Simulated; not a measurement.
MnS: the effect of functional

Crystal: MnS.

```xyz
2
Lattice="0.0000 2.6045 2.6045 2.6045 0.0000 2.6045 2.6045 2.6045 0.0000" Properties=species:S:1:pos:R:3 pbc="T T T"
Mn    0.0000    0.0000    0.0000
S     2.6045    2.6045    2.6045
```

Alike in all runs:

```yaml
Program: an electronic-structure code
Task: band structure
Potentials_or_basis: all-electron LAPW, scalar-relativistic
Cutoff: 217 eV (chosen from the basis error)
Basis_error_allowed: 0.001 eV/atom
k_mesh: 9 × 9 × 9
Occupations: fermi-dirac, width 0.05 eV
Spin: collinear spin, ferromagnetic start
Starting_moments: "[4.0, 0.0] μB"
```

```csv
functional,pressure (GPa),moment (μB)
PBEsol,-7.3,4.69
LDA,?,?
r2SCAN,0.5,4.98
```

Question: What does the run with functional LDA give?

Answer: Pressure -11.6 GPa; moment 4.57 μB.

Caveats: a cell with one magnetic atom can't hold antiferromagnetic order, which such compounds often take.

Runs at the PBE level aren't shown here.

Wall times with 2 atoms in the input: LDA band structure, 13 s; PBEsol band structure, 13 s; r2SCAN band structure, 26 s. They ran on 2 threads of Arm Neoverse V2. This isn't a like-for-like benchmark. The hosts were shared, so the times are rough. The program was a development build.
